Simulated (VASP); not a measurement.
# TlCl (Fm-3m) in VASP: notebook

One crystal, TlCl, is run at these levels: r2SCAN, PBE; tasks: single point, relaxation of cell and atoms.

Program: VASP 6.6.1. These are calculated values, not measurements. Logs are shortened: lines on timing, memory, paths and dates and some standing lists are left out, and cuts for length are marked.

## 1. The crystal as given

The structure is cubic, space group Fm-3m (No. 225). The conventional cell has a = 6.529 Å, b = 6.529 Å, c = 6.529 Å, α = 90.00°, β = 90.00°, γ = 90.00°. Around Tl (site symmetry m-3m) lie 6 Cl at 3.26 Å. Around Cl (site symmetry m-3m) lie 6 Tl at 3.26 Å.

The cell comes from a database or a generator and needn't be the stable form of this composition.

## 2. Single point, r2SCAN (functional r2SCAN, strained and moved within the space group)

The input, POSCAR:

```
TlCl
1.0
    0.0000000000      3.0987532197      3.0987532197
    3.0987532197      0.0000000000      3.0987532197
    3.0987532197      3.0987532197      0.0000000000
Tl Cl
1 1
Direct
    0.0000000000      0.0000000000      0.0000000000
    0.5000000000      0.5000000000      0.5000000000
```

The input, INCAR.step1:

```
ALGO = Normal
EDIFF = 1E-4
ENCUT = 520
GGA = PE
ISMEAR = 0
LASPH = True
LCHARG = False
LREAL = False
LWAVE = True
NBANDS = 17
NELM = 100
PREC = Accurate
SIGMA = 0.02
```

The input, INCAR.step2:

```
ALGO = Normal
EDIFF = 1E-6
ENCUT = 520
ISIF = 2
ISMEAR = 0
ISTART = 1
LASPH = True
LCHARG = False
LMIXTAU = True
LREAL = False
LWAVE = False
METAGGA = R2SCAN
NBANDS = 17
NELM = 100
PREC = Accurate
SIGMA = 0.02
```

The input, KPOINTS:

```
k-points
0
Gamma
  8 8 8
```

Potentials or basis: VASP PAW PBE potentials, release 64 (Tl_d, Cl).

Started as:

```sh
$ cat potpaw_PBE.64/Tl_d/POTCAR potpaw_PBE.64/Cl/POTCAR > POTCAR
$ cp INCAR.step1 INCAR
$ mpirun -np 1 vasp_std > vasp.out
$ cp INCAR.step2 INCAR
$ mpirun -np 1 vasp_std > vasp.out
```

OUTCAR:

```text
EDIFF = 1E-6
   ENCUT = 520
   ISIF = 2
   ISMEAR = 0
   ISTART = 1
   LASPH = True
   LREAL = False
   METAGGA = R2SCAN
   NELM = 100
   PREC = Accurate

 ion  position               nearest neighbor table
   1  0.000  0.000  0.000-   2 3.10   2 3.10   2 3.10   2 3.10   2 3.10   2 3.10
   2  0.500  0.500  0.500-   1 3.10   1 3.10   1 3.10   1 3.10   1 3.10   1 3.10

  LATTYP: Found a face centered cubic cell.
 ALAT       =     6.1975064394

  Lattice vectors:

 A1 = (   0.0000000000,   3.0987532197,   3.0987532197)
 A2 = (   3.0987532197,   0.0000000000,   3.0987532197)
 A3 = (   3.0987532197,   3.0987532197,   0.0000000000)

Analysis of symmetry for initial positions (statically):
=====================================================================
 Subroutine PRICEL returns:
 Original cell was already a primitive cell.

 Routine SETGRP: Setting up the symmetry group for a
 face centered cubic supercell.

 Subroutine GETGRP returns: Found 48 space group operations
 (whereof 48 operations were pure point group operations)
 out of a pool of 48 trial point group operations.

The static configuration has the point symmetry O_h .

Analysis of symmetry for dynamics (positions and initial velocities):
=====================================================================
 Subroutine PRICEL returns:
 Original cell was already a primitive cell.

 Routine SETGRP: Setting up the symmetry group for a
 face centered cubic supercell.

 Subroutine GETGRP returns: Found 48 space group operations
 (whereof 48 operations were pure point group operations)
 out of a pool of 48 trial point group operations.

The dynamic configuration has the point symmetry O_h .

 Subroutine INISYM returns: Found 48 space group operations
 (whereof 48 operations are pure point group operations),
 and found     1 'primitive' translations

----------------------------------------------------------------------------------------

                                     Primitive cell

  volume of cell :      59.5101

  direct lattice vectors                    reciprocal lattice vectors
     0.000000000  3.098753220  3.098753220    -0.161355218  0.161355218  0.161355218
     3.098753220  0.000000000  3.098753220     0.161355218 -0.161355218  0.161355218
     3.098753220  3.098753220  0.000000000     0.161355218  0.161355218 -0.161355218

  length of vectors
     4.382298830  4.382298830  4.382298830     0.279475435  0.279475435  0.279475435

  position of ions in fractional coordinates (direct lattice)
     0.000000000  0.000000000  0.000000000
     0.500000000  0.500000000  0.500000000

  ion indices of the primitive-cell ions
   primitive index   ion index
                 1           1
                 2           2

----------------------------------------------------------------------------------------

 KPOINTS: k-points

Automatic generation of k-mesh.
 Grid dimensions read from file:
 generate k-points for:    8    8    8

 Generating k-lattice:

  Cartesian coordinates                     Fractional coordinates (reciprocal lattice)
    -0.020169402  0.020169402  0.020169402     0.125000000  0.000000000  0.000000000
     0.020169402 -0.020169402  0.020169402     0.000000000  0.125000000  0.000000000
     0.020169402  0.020169402 -0.020169402     0.000000000  0.000000000  0.125000000

  Length of vectors
     0.034934429  0.034934429  0.034934429

  Shift w.r.t. Gamma in fractional coordinates (k-lattice)
     0.000000000  0.000000000  0.000000000

 Subroutine IBZKPT returns following result:
 ===========================================

 Found     29 irreducible k-points:

 Following reciprocal coordinates:
            Coordinates               Weight
  0.000000  0.000000  0.000000      1.000000
  0.125000  0.000000  0.000000      8.000000
  0.250000  0.000000  0.000000      8.000000
  0.375000  0.000000  0.000000      8.000000
  0.500000  0.000000  0.000000      4.000000
  0.125000  0.125000  0.000000      6.000000
[... 16 lines left out ...]
  0.500000  0.250000  0.125000     48.000000
 -0.375000  0.250000  0.125000     24.000000
 [... further k-points ...]
   k-points           NKPTS =     29   k-points in BZ     NKDIM =     29   number of bands    NBANDS=     17
   number of dos      NEDOS =    301   number of ions     NIONS =      2
   total plane-waves  NPLWV =  46656
   dimension x,y,z NGX =    36 NGY =   36 NGZ =   36
   dimension x,y,z NGXF=    72 NGYF=   72 NGZF=   72
   ions per type =               1   1
   NGX,Y,Z   is equivalent  to a cutoff of  13.66, 13.66, 13.66 a.u.
   NGXF,Y,Z  is equivalent  to a cutoff of  27.31, 27.31, 27.31 a.u.
 SYSTEM =  unknown system
   PREC   = accura    normal or accurate (medium, high low for compatibility)
   ISTART =      1    job   : 0-new  1-cont  2-samecut
   ICHARG =      0    charge: 1-file 2-atom 10-const
   ISPIN  =      1    spin polarized calculation?
   LNONCOLLINEAR =      F non collinear calculations
   LSORBIT =      F    spin-orbit coupling
   LASPH  =      T    aspherical Exc in radial PAW
   ENCUT  =  520.0 eV  38.22 Ry    6.18 a.u.   8.15  8.15  8.15*2*pi/ulx,y,z
   NELM   =    100;   NELMIN=  2; NELMDL=  0     # of ELM steps
   EDIFF  = 0.1E-05   stopping-criterion for ELM
   LREAL  =      F    real-space projection
   EDIFFG = 0.1E-04   stopping-criterion for IOM
   NSW    =      0    number of steps for IOM
   IBRION =     -1    ionic relax: 0-MD 1-quasi-New 2-CG
   NFREE  =      0    steps in history (QN), initial steepest desc. (CG)
   ISIF   =      2    stress and relaxation
   ISYM   =      2    0-nonsym 1-usesym 2-fastsym
   POTIM  = 0.5000    time-step for ionic-motion
   TEBEG  =    0.0;   TEEND  =   0.0 temperature during run
   PSTRESS=    0.0 pullay stress
   NELECT =      20.0000    total number of electrons
   NUPDOWN=      -1.0000    fix difference up-down
   EMIN   =  10.00;   EMAX   =-10.00  energy-range for DOS
   EFERMI =   0.00;   METHOD = LEGACY
   ISMEAR =     0;   SIGMA  =   0.02  broadening in eV -4-tet -1-fermi 0-gaus
   EFERMI_NEDOS =   21; number of points for ismear=-14 and -15
   IALGO  =     38    algorithm
   IMIX   =      4    mixing-type and parameters
     AMIX     =   0.40;   BMIX     =  1.00
     AMIX_MAG =   1.60;   BMIX_MAG =  1.00
  volume/ion in A,a.u.               =      29.76       200.80
  Fermi-wavevector in a.u.,A,eV,Ry     =   1.138207  2.150899 17.626548  1.295515
  Thomas-Fermi vector in A             =   2.274911
   LORBIT       =      0    0 simple, 1 ext, 2 COOP (PROOUT), +10 PAW based schemes
   METAGGA = R2SCAN    functional components
   LHFCALC =     F    Hartree Fock is set to
   AEXX    =    0.0000 exact exchange contribution
   IVDW    =     0    specifies the selected vdW correction
   LEPSILON=     F    determine dielectric tensor
   LRPA    =     F    only Hartree local field effects (RPA)
 non-spin polarized calculation
 Gauss-broadening in eV      SIGMA  =   0.02
  energy-cutoff  :      520.00
  volume of cell :       59.51
 maximum number of plane-waves:      1639
 NGX is ok and might be reduce to    36
   NGX = 17   NGY = 17   NGZ = 17

 number of electron      20.0000002 magnetization

 Free energy of the ion-electron system (eV)
  ---------------------------------------------------
  ext. energy  EPLUGINS =         0.00000000
  ---------------------------------------------------
  free energy    TOTEN  =       -61.47315828 eV

  energy without entropy =      -61.47315828  energy(sigma->0) =      -61.47315828

 E-fermi :   2.7695     XC(G=0):  -9.2554

 val. band max:        2.6494525796   @ k =   0.5000   0.0000   0.0000
 cond. band min:       4.9106482458   @ k =   0.5000   0.0000   0.0000
 fundamental gap:      2.2611956663
 Fermi energy:         2.7695131422

 k-point     1 :       0.0000    0.0000    0.0000
  band No.  band energies     occupation
      1     -12.6802      2.00000
      2      -7.7745      2.00000
      3      -7.7745      2.00000
      4      -7.7745      2.00000
      5      -7.7410      2.00000
      6      -7.7410      2.00000
[... 9 lines left out ...]
     16      11.7686      0.00000
     17      13.1624      0.00000

 k-point     2 :       0.1250    0.0000    0.0000
  band No.  band energies     occupation
      1     -12.6463      2.00000
      2      -7.7751      2.00000
      3      -7.7706      2.00000
      4      -7.7706      2.00000
      5      -7.7466      2.00000
      6      -7.7466      2.00000
[... 9 lines left out ...]
     16      12.1385      0.00000
     17      14.2452      0.00000

 k-point     3 :       0.2500    0.0000    0.0000
  band No.  band energies     occupation
      1     -12.5622      2.00000
      2      -7.7854      2.00000
      3      -7.7854      2.00000
      4      -7.7783      2.00000
      5      -7.7360      2.00000
      6      -7.7360      2.00000
[... 9 lines left out ...]
     16      12.9050      0.00000
     17      15.9329      0.00000

 k-point     4 :       0.3750    0.0000    0.0000
  band No.  band energies     occupation
      1     -12.4749      2.00000
      2      -7.8096      2.00000
      3      -7.8096      2.00000
      4      -7.7840      2.00000
      5      -7.7157      2.00000
      6      -7.7157      2.00000
[... 9 lines left out ...]
     16      13.9869      0.00000
     17      15.6419      0.00000

 k-point     5 :       0.5000    0.0000    0.0000
  band No.  band energies     occupation
      1     -12.4377      2.00000
      2      -7.8199      2.00000
      3      -7.8199      2.00000
      4      -7.7872      2.00000
      5      -7.7069      2.00000
      6      -7.7069      2.00000
[... 9 lines left out ...]
     16      14.8567      0.00000
     17      14.8567      0.00000

 k-point     6 :       0.1250    0.1250    0.0000
  band No.  band energies     occupation
      1     -12.6372      2.00000
      2      -7.7802      2.00000
      3      -7.7636      2.00000
      4      -7.7636      2.00000
      5      -7.7608      2.00000
      6      -7.7359      2.00000
[... 9 lines left out ...]
     16      12.9240      0.00000
     17      13.9050      0.00000

 k-point     7 :       0.2500    0.1250    0.0000
  band No.  band energies     occupation
      1     -12.5756      2.00000
      2      -7.7832      2.00000
      3      -7.7761      2.00000
      4      -7.7623      2.00000
      5      -7.7463      2.00000
      6      -7.7274      2.00000
[... 9 lines left out ...]
     16      13.6532      0.00000
     17      15.1616      0.00000

 k-point     8 :       0.3750    0.1250    0.0000
  band No.  band energies     occupation
      1     -12.4953      2.00000
      2      -7.7905      2.00000
      3      -7.7827      2.00000
      4      -7.7795      2.00000
      5      -7.7250      2.00000
      6      -7.7106      2.00000
[... 9 lines left out ...]
     16      14.5339      0.00000
     17      15.8334      0.00000
[... 203 lines left out ...]
      1     -12.4727      2.00000
      2      -7.8046      2.00000
      3      -7.7219      2.00000
      4      -7.7020      2.00000
      5      -7.6948      2.00000
      6      -7.5993      2.00000
[... 9 lines left out ...]
     16      16.0577      0.00000
     17      16.2755      0.00000

 k-point    20 :      -0.3750    0.3750    0.0000
  band No.  band energies     occupation
      1     -12.4526      2.00000
      2      -7.7891      2.00000
      3      -7.7483      2.00000
      4      -7.7183      2.00000
      5      -7.7016      2.00000
      6      -7.6149      2.00000
[... 9 lines left out ...]
     16      15.5745      0.00000
     17      17.0737      0.00000

 k-point    21 :       0.5000    0.5000    0.0000
  band No.  band energies     occupation
      1     -12.4785      2.00000
      2      -7.8135      2.00000
      3      -7.7064      2.00000
      4      -7.6906      2.00000
      5      -7.6906      2.00000
      6      -7.5638      2.00000
[... 9 lines left out ...]
     16      16.0914      0.00000
     17      16.5826      0.00000

 k-point    22 :       0.3750    0.2500    0.1250
  band No.  band energies     occupation
      1     -12.5212      2.00000
      2      -7.7833      2.00000
      3      -7.7709      2.00000
      4      -7.7653      2.00000
      5      -7.7358      2.00000
      6      -7.7046      2.00000
[... 9 lines left out ...]
     16      14.2852      0.00000
     17      15.0643      0.00000

 k-point    23 :       0.5000    0.2500    0.1250
  band No.  band energies     occupation
      1     -12.4661      2.00000
      2      -7.7855      2.00000
      3      -7.7725      2.00000
      4      -7.7623      2.00000
      5      -7.7167      2.00000
      6      -7.6852      2.00000
[... 9 lines left out ...]
     16      14.7434      0.00000
     17      15.5655      0.00000

 k-point    24 :      -0.3750    0.2500    0.1250
  band No.  band energies     occupation
      1     -12.4430      2.00000
      2      -7.7926      2.00000
      3      -7.7644      2.00000
      4      -7.7633      2.00000
      5      -7.7055      2.00000
      6      -7.6798      2.00000
[... 9 lines left out ...]
     16      15.3837      0.00000
     17      15.4310      0.00000

 [... further k-points ...]
[... 5 lines left out ...]
  --------------------------------------------------------------------------------------
  -------------------------------------------------------------------------------------
  Total        1.2010287      1.2010287      1.2010287      0.0000000      0.0000000     -0.0000000
  in kB       32.3350112     32.3350112     32.3350112      0.0000000      0.0000000     -0.0000000
  external PRESSURE =      32.3350112 kB  Pullay stress =       0.0000000 kB

 VOLUME and BASIS-vectors are now :
 -----------------------------------------------------------------------------
  energy-cutoff  :      520.00
  volume of cell :       59.51
      direct lattice vectors                 reciprocal lattice vectors
     0.000000000  3.098753220  3.098753220    -0.161355218  0.161355218  0.161355218
     3.098753220  0.000000000  3.098753220     0.161355218 -0.161355218  0.161355218
     3.098753220  3.098753220  0.000000000     0.161355218  0.161355218 -0.161355218

 POSITION                                       TOTAL-FORCE (eV/Angst)
 -----------------------------------------------------------------------------------
      0.00000      0.00000      0.00000         0.000000     -0.000000      0.000000
      3.09875      3.09875      3.09875        -0.000000      0.000000     -0.000000
 -----------------------------------------------------------------------------------
    total drift:                                0.000000      0.000000      0.000000

  FREE ENERGIE OF THE ION-ELECTRON SYSTEM (eV)
  ---------------------------------------------------
  free  energy   TOTEN  =       -61.4731582845 eV

  energy  without entropy=      -61.4731582845  energy(sigma->0) =      -61.47315828
```

Wall time 1.7 min (1 thread of Intel Xeon Platinum 8488C (Sapphire Rapids), shared host); peak memory 0.22 GiB.

Results:

| Property | Result |
| --- | --- |
| Free energy | -61.4732 eV |
| Pressure | 3.2 GPa |
| Band gap on the k mesh | 2.26 eV, direct |

Caveat: the PAW data sets were made with another functional, which shifts forces and pressure a little; spin-orbit coupling is left out, which as a rule narrows the gap of such compounds by several tenths of an eV. A k mesh can miss the band edges.

(Continued in part 2 of 2.)
